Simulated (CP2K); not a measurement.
# Ga2AsP (R3m) in CP2K: settings compared

One crystal, Ga2AsP, is run at these levels: PBEsol, LDA, r2SCAN, TB-mBJ; tasks: band structure.

All numbers are computed with CP2K 2026.2; they aren't measurements. Logs are shortened: lines on timing, memory, paths and dates and some standing lists are left out, and cuts for length are marked.

## (1) The crystal as given

The structure is trigonal, space group R3m (No. 160). Conventional cell: a = 3.930 Å, b = 3.930 Å, c = 19.252 Å, α = 90.00°, β = 90.00°, γ = 120.00°. As (site symmetry 3m) has 4 Ga at 2.42 to 2.45 Å as nearest neighbours. Ga (site symmetry 3m) has 1 P at 2.36 Å and 3 As at 2.42 Å as nearest neighbours. Ga (site symmetry 3m) is surrounded by 3 P at 2.39 Å and 1 As at 2.45 Å. Around P (site symmetry 3m) lie 4 Ga at 2.36 to 2.39 Å.

The cell comes from a database or a generator and needn't be the stable form of this composition.

## (2) Band structure, PBEsol

File ga2asp_bands.inp:

```
&GLOBAL
  PROJECT ga2asp_bands
  RUN_TYPE ENERGY_FORCE
  PRINT_LEVEL LOW
&END GLOBAL
&FORCE_EVAL
  METHOD QS
  STRESS_TENSOR ANALYTICAL
  &DFT
    BASIS_SET_FILE_NAME BASIS_MOLOPT_UZH
    POTENTIAL_FILE_NAME POTENTIAL_UZH
    &MGRID
      CUTOFF 450
      REL_CUTOFF 60
      NGRIDS 4
    &END MGRID
    &QS
      METHOD GPW
      EPS_DEFAULT 1.0E-9
    &END QS
    &KPOINTS
      SCHEME MONKHORST-PACK 8 8 8
      GAMMA_CENTERED T
      SYMMETRY T
      SYMMETRY_BACKEND SPGLIB
    &END KPOINTS
    &SCF
      SCF_GUESS ATOMIC
      EPS_SCF 1.0E-6
      MAX_SCF 100
      ADDED_MOS 14
      CHOLESKY OFF
      EPS_EIGVAL 1.0E-7
      &DIAGONALIZATION ON
        ALGORITHM STANDARD
      &END DIAGONALIZATION
      &MIXING ON
        METHOD BROYDEN_MIXING
        ALPHA 0.4
        BETA 1.5
        NBUFFER 8
      &END MIXING
      &SMEAR ON
        METHOD FERMI_DIRAC
        ELECTRONIC_TEMPERATURE [K] 1160.452
      &END SMEAR
    &END SCF
    &XC
      &XC_FUNCTIONAL
        &GGA_X_PBE_SOL
        &END GGA_X_PBE_SOL
        &GGA_C_PBE_SOL
        &END GGA_C_PBE_SOL
      &END XC_FUNCTIONAL
    &END XC
    &PRINT
      &KPOINTS ON
      &END KPOINTS
      &MULLIKEN ON
      &END MULLIKEN
      &MO ON
        ENERGIES T
        OCCUPATION_NUMBERS T
        &EACH
          QS_SCF 0
        &END EACH
        ADD_LAST NUMERIC
      &END MO
      &LOWDIN ON
      &END LOWDIN
      &HIRSHFELD ON
        SHAPE_FUNCTION DENSITY
      &END HIRSHFELD
      &BAND_STRUCTURE
        FILE_NAME bands.bs
        ADDED_MOS 2
        &KPOINT_SET
          UNITS B_VECTOR
          NPOINTS 8
          SPECIAL_POINT GAMMA 0.00000000 0.00000000 0.00000000
          SPECIAL_POINT L 0.00000000 0.50000000 0.00000000
          SPECIAL_POINT B1 -0.37500981 0.31249509 0.18750491
        &END KPOINT_SET
        &KPOINT_SET
          UNITS B_VECTOR
          NPOINTS 8
          SPECIAL_POINT B -0.31249509 0.31249509 0.50000000
          SPECIAL_POINT Z 0.00000000 0.00000000 0.50000000
          SPECIAL_POINT GAMMA 0.00000000 0.00000000 0.00000000
          SPECIAL_POINT X -0.34375245 0.34375245 0.00000000
        &END KPOINT_SET
        &KPOINT_SET
          UNITS B_VECTOR
          NPOINTS 8
          SPECIAL_POINT Q -0.34375245 0.31249509 0.34375245
          SPECIAL_POINT F -0.50000000 0.00000000 0.50000000
          SPECIAL_POINT P1 -0.46874264 0.00000000 0.65624755
          SPECIAL_POINT Z 0.00000000 0.00000000 0.50000000
        &END KPOINT_SET
        &KPOINT_SET
          UNITS B_VECTOR
          NPOINTS 8
          SPECIAL_POINT L 0.00000000 0.50000000 0.00000000
          SPECIAL_POINT P 0.00000000 0.46874264 0.34375245
        &END KPOINT_SET
      &END BAND_STRUCTURE
    &END PRINT
  &END DFT
  &SUBSYS
    &CELL
      ABC 3.9302188760 3.9302188759 6.8066263240
      ALPHA_BETA_GAMMA 106.7804631092 106.7804631095 60.0000000009
      PERIODIC XYZ
    &END CELL
    &COORD
      SCALED
      As  0.8750665300 0.8750665300 0.6251995900
      Ga  0.4975089600 0.4975089600 0.4925268800
      Ga  0.0024443000 0.0024443000 0.0073329000
      P   0.3749802200 0.3749802200 0.1249406600
    &END COORD
    &KIND As
      BASIS_SET TZVP-MOLOPT-PBE-GTH-q5
      POTENTIAL GTH-PBE-q5
    &END KIND
    &KIND Ga
      BASIS_SET TZVP-MOLOPT-PBE-GTH-q13
      POTENTIAL GTH-PBE-q13
    &END KIND
    &KIND P
      BASIS_SET TZVP-MOLOPT-PBE-GTH-q5
      POTENTIAL GTH-PBE-q5
    &END KIND
    &PRINT
      &ATOMIC_COORDINATES ON
      &END ATOMIC_COORDINATES
      &CELL ON
      &END CELL
    &END PRINT
  &END SUBSYS
  &PRINT
    &FORCES ON
    &END FORCES
    &STRESS_TENSOR ON
    &END STRESS_TENSOR
  &END PRINT
&END FORCE_EVAL
```

Potentials or basis: POTENTIAL_UZH As GTH-PBE-q5, Ga GTH-PBE-q13, P GTH-PBE-q5; TZVP-MOLOPT-PBE-GTH basis.

On the command line:

```bash
> OMP_NUM_THREADS=1 mpirun -n 4 cp2k.psmp -i ga2asp_bands.inp -o ga2asp_bands.out
```

ga2asp_bands.out:

```text

 CP2K| version string:                                       CP2K version 2026.2
 CP2K| Input file name                                          ga2asp_bands.inp

 GLOBAL| Force Environment number                                              1
 GLOBAL| Basis set file name                                    BASIS_MOLOPT_UZH
 GLOBAL| Potential file name                                       POTENTIAL_UZH
 GLOBAL| MM Potential file name                                     MM_POTENTIAL
 GLOBAL| Coordinate file name                                      __STD_INPUT__
 GLOBAL| Method name                                                        CP2K
 GLOBAL| Project name                                               ga2asp_bands
 GLOBAL| Run type                                                   ENERGY_FORCE
 GLOBAL| FFT library                                                       FFTW3
 GLOBAL| Diagonalization library                                       ScaLAPACK
 GLOBAL| Cholesky decomposition library                                ScaLAPACK
 GLOBAL| DGEMM library                                                      BLAS
 GLOBAL| Direct generalized diagonalization requested                          F
 GLOBAL| Matrix multiplication library                                 ScaLAPACK
 GLOBAL| Global print level                                                  LOW
 GLOBAL| Total number of message passing processes                             4
 GLOBAL| Number of threads for this process                                    1
 GLOBAL| CPU model name                                                  UNKNOWN

 CELL| Volume [angstrom^3]:                                            85.844815
 CELL| Vector a [angstrom]:       3.930     0.000     0.000   |a| =     3.930219
 CELL| Vector b [angstrom]:       1.965     3.404     0.000   |b| =     3.930219
 CELL| Vector c [angstrom]:      -1.965    -1.135     6.417   |c| =     6.806626
 CELL| Angle (b,c), alpha [degree]:                                   106.780463
 CELL| Angle (a,c), beta  [degree]:                                   106.780463
 CELL| Angle (a,b), gamma [degree]:                                    60.000000
 CELL| Numerically orthorhombic:                                              NO
 CELL| Periodicity                                                           XYZ

 CELL_REF| Volume [angstrom^3]:                                        85.844815
 CELL_REF| Vector a [angstrom     3.930     0.000     0.000   |a| =     3.930219
 CELL_REF| Vector b [angstrom     1.965     3.404     0.000   |b| =     3.930219
 CELL_REF| Vector c [angstrom    -1.965    -1.135     6.417   |c| =     6.806626
 CELL_REF| Angle (b,c), alpha [degree]:                               106.780463
 CELL_REF| Angle (a,c), beta  [degree]:                               106.780463
 CELL_REF| Angle (a,b), gamma [degree]:                                60.000000
 CELL_REF| Numerically orthorhombic:                                          NO
 CELL_REF| Periodicity                                                       XYZ
[... 9 lines left out ...]
 TOTAL NUMBERS AND MAXIMUM NUMBERS

  Total number of            - Atomic kinds:                                   3
                             - Atoms:                                          4
                             - Shell sets:                                     4
                             - Shells:                                        34
                             - Primitive Cartesian functions:                 20
                             - Cartesian basis functions:                    116
                             - Spherical basis functions:                    102

  Maximum angular momentum of- Orbital basis functions:                        3
                             - Local part of the GTH pseudopotential:          0
                             - Non-local part of the GTH pseudopotential:      4

 MODULE QUICKSTEP: ATOMIC COORDINATES IN ANGSTROM

   Atom Kind Element         X             Y             Z       Z(eff)     Mass
      1    1 As   33      3.930219      2.269113      4.012071   5.0000  74.9216
      2    2 Ga   31      1.965109      1.134556      3.160675  13.0000  69.7230
      3    2 Ga   31     -0.000000      0.000000      0.047057  13.0000  69.7230
      4    3 P    15      1.965109      1.134556      0.801777   5.0000  30.9738

 SCF PARAMETERS         Density guess:                                    ATOMIC
[... 105 lines left out ...]
    14 Broy./Diag. 0.40E+00    1.9     0.00000591      -161.7928430954  2.77E-06
    15 Broy./Diag. 0.40E+00    1.9     0.00000303      -161.7928462482 -3.15E-06
    16 Broy./Diag. 0.40E+00    1.9     0.00000214      -161.7928551212 -8.87E-06
    17 Broy./Diag. 0.40E+00    1.9     0.00000073      -161.7928576964 -2.58E-06

  *** SCF run converged in    17 steps ***

  Electronic density on regular grids:        -35.9999992214        0.0000007786
  Core density on regular grids:               35.9999999615       -0.0000000385
  Total charge density on r-space grids:        0.0000007400
  Total charge density g-space grids:           0.0000007400

  Overlap energy of the core charge distribution:               0.00000000791901
  Self energy of the core charge distribution:               -224.53095284131570
  Core Hamiltonian energy:                                     64.95226402575221
  Hartree energy:                                              21.09441370840870
  Exchange-correlation energy:                                -23.30857143866734
  Electronic entropic energy:                                  -0.00001115855965
  Fermi energy:                                                 0.18294910318560

  Total energy:                                              -161.79285769643718
  Total energy (extrapolated to T->0):                       -161.79285211715737

 MO| EIGENVALUES AND OCCUPATION NUMBERS FOR K POINT 1
 MO|
 MO|  Index      Eigenvalue [a.u.]        Eigenvalue [eV]             Occupation
 MO|      1              -0.379797             -10.334807               2.000000
 MO|      2              -0.377813             -10.280827               2.000000
 MO|      3              -0.375730             -10.224135               2.000000
 MO|      4              -0.374530             -10.191478               2.000000
 MO|      5              -0.373775             -10.170927               2.000000
 MO|      6              -0.373446             -10.161987               2.000000
[... 518 lines left out ...]
 MO|     31               0.602319              16.389934               0.000000
 MO|     32               0.670560              18.246852               0.000000
 MO| Sum:                                                              35.999999
 MO| E(Fermi):            0.182949 a.u.          4.978298 eV

 [... the levels of further k-points ...]

 !-----------------------------------------------------------------------------!
                     Mulliken Population Analysis

 #  Atom  Element  Kind  Atomic population                           Net charge
       1     As       1          4.579935                              0.420065
       2     Ga       2         13.225597                             -0.225597
       3     Ga       2         12.890063                              0.109937
       4     P        3          5.304406                             -0.304406
 # Total charge                             36.000000                  0.000000

 !-----------------------------------------------------------------------------!

 !-----------------------------------------------------------------------------!
                           Hirshfeld Charges

  #Atom  Element  Kind  Ref Charge     Population                    Net charge
      1       As     1       5.000          5.117                        -0.117
      2       Ga     2      13.000         12.889                         0.111
      3       Ga     2      13.000         12.856                         0.144
      4       P      3       5.000          5.138                        -0.138

  Total Charge                                                           -0.000
 !-----------------------------------------------------------------------------!

 LOWDIN POPULATION ANALYSIS

 #  Atom  Element  Kind  Atomic population                           Net charge
       1     As       1          3.964773                              1.035227
       2     Ga       2         14.020495                             -1.020495
       3     Ga       2         13.836768                             -0.836768
       4     P        3          4.177965                              0.822035
 # Total charge                             36.000000                  0.000000

 KPOINTS| Band Structure Calculation
 KPOINTS| Number of k-point sets                                               4
 KPOINTS| Number of added MOs/bands                                            2
 KPOINTS| Number of k-points in set    1                                      17
 KPOINTS| In units of b-vector [2pi/Bohr]
 KPOINTS| Special point     1       GAMMA     0.000000     0.000000     0.000000
 KPOINTS| Special point     2           L     0.000000     0.500000     0.000000
 KPOINTS| Special point     3          B1    -0.375010     0.312495     0.187505
 KPOINTS| Number of k-points in set    2                                      25
 KPOINTS| In units of b-vector [2pi/Bohr]
 KPOINTS| Special point     1           B    -0.312495     0.312495     0.500000
 KPOINTS| Special point     2           Z     0.000000     0.000000     0.500000
 KPOINTS| Special point     3       GAMMA     0.000000     0.000000     0.000000
 KPOINTS| Special point     4           X    -0.343752     0.343752     0.000000
 KPOINTS| Number of k-points in set    3                                      25
 KPOINTS| In units of b-vector [2pi/Bohr]
 KPOINTS| Special point     1           Q    -0.343752     0.312495     0.343752
 KPOINTS| Special point     2           F    -0.500000     0.000000     0.500000
 KPOINTS| Special point     3          P1    -0.468743     0.000000     0.656248
 KPOINTS| Special point     4           Z     0.000000     0.000000     0.500000
 KPOINTS| Number of k-points in set    4                                       9
 KPOINTS| In units of b-vector [2pi/Bohr]
 KPOINTS| Special point     1           L     0.000000     0.500000     0.000000
 KPOINTS| Special point     2           P     0.000000     0.468743     0.343752

 ENERGY| Total FORCE_EVAL ( QS ) energy [hartree]           -161.792857510714981

 FORCES| Atomic forces [hartree/bohr]
 FORCES|   Atom     x               y               z               |f|
 FORCES|      1 -2.18010306E-06 -1.35365449E-06  6.33339611E-04   6.33344810E-04
 FORCES|      2 -3.08692642E-03 -1.78205733E-03 -1.87861620E-03   4.02914903E-03
 FORCES|      3  3.07346267E-03  1.77444168E-03  1.99641992E-03   4.07191706E-03
 FORCES|      4 -3.09837637E-06 -1.85142442E-06 -4.81979729E-04   4.81993244E-04
 FORCES| Sum    -1.87422281E-05 -1.08207341E-05  2.69163601E-04
 FORCES| Total atomic force                                       2.70032227E-04

 STRESS| Analytical stress tensor [bar]
 STRESS|                        x                   y                   z
 STRESS|      x        8.38099866499E+03   2.05036217739E+02  -5.34742746014E+02
 STRESS|      y        2.05036217739E+02   8.14430398187E+03  -3.09153265699E+02
 STRESS|      z       -5.34742746014E+02  -3.09153265699E+02   9.73220450361E+03
 STRESS| 1/3 Trace                                             8.75250238349E+03
 STRESS| Determinant                                           6.60823752883E+11

 STRESS| Eigenvectors and eigenvalues of the analytical stress tensor [bar]
 STRESS|                        1                   2                   3
 STRESS| Eigenvalues   8.02591095781E+03   8.24316853680E+03   9.98842765586E+03
 STRESS|      x          -0.499635406824      0.800196665631     -0.331737481393
 STRESS|      y           0.866235722453      0.461383240486     -0.191732048819
 STRESS|      z           0.000365232004      0.383158977072      0.923682339820
```

It took 38 s on 4 MPI ranks of Arm Neoverse V1, shared host.

What came out:

```yaml
Free_energy: -4402.6076 eV
Pressure: 0.9 GPa
Largest_force: 0.209 eV/Å
Band_gap_on_the_k_mesh: 0.86 eV, direct
Band_gap_along_the_path: 0.86 eV, direct
Mulliken_charges: As +0.42; Ga -0.23, +0.11; P -0.30 e
Hirshfeld_charges: As -0.12; Ga +0.11, +0.14; P -0.14 e
```

Forces in eV/Å, atoms in the order of the input:
```
As   0.000  0.000  0.033
Ga  -0.159 -0.092 -0.097
Ga   0.158  0.091  0.103
P    0.000  0.000 -0.025
```

Stress tensor (GPa, compression positive):
```
 0.84  0.02 -0.05
 0.02  0.81 -0.03
-0.05 -0.03  0.97
```

Levels at the corners of the path, in eV from the valence-band top:
```
point  band 14  band 15  band 16  band 17  band 18  band 19  band 20  band 21  band 22  band 23
    Γ    -1.33    -1.33    -0.11     0.00     0.00     0.86     1.12     3.57     3.57     3.66
    L    -6.31    -3.48    -3.34    -2.41    -1.94     1.90     2.34     4.63     4.68     6.18
   B1    -6.56    -4.08    -3.82    -2.38    -2.17     2.33     2.50     5.04     5.45     6.22
    B    -6.56    -4.08    -3.82    -2.38    -2.17     2.33     2.50     5.04     5.45     6.22
    Z    -4.03    -1.09    -1.09    -0.47    -0.47     1.34     1.79     4.27     4.27     4.75
    Γ    -1.33    -1.33    -0.11     0.00     0.00     0.86     1.12     3.57     3.57     3.66
    X    -6.55    -4.23    -3.74    -2.51    -2.14     2.07     3.47     4.18     5.37     6.35
    Q    -6.55    -4.23    -3.74    -2.51    -2.14     2.07     3.47     4.17     5.37     6.35
    F    -6.81    -2.86    -2.84    -1.24    -1.21     1.05     1.31     1.55     4.51     4.55
   P1    -6.65    -2.94    -2.78    -1.99    -1.36     1.37     1.75     1.98     4.33     4.85
    Z    -4.03    -1.09    -1.09    -0.47    -0.47     1.34     1.79     4.27     4.27     4.75
    L    -6.31    -3.48    -3.34    -2.41    -1.94     1.90     2.34     4.63     4.68     6.18
    P    -6.65    -2.94    -2.78    -1.99    -1.36     1.37     1.75     1.98     4.33     4.85
```

Caveat: Mulliken charges move with the basis; the potentials were made for another functional, which shifts forces and pressure; the basis of atomic orbitals isn't converged, which shifts pressures, moduli and gaps.

(Continued in part 2 of 2.)
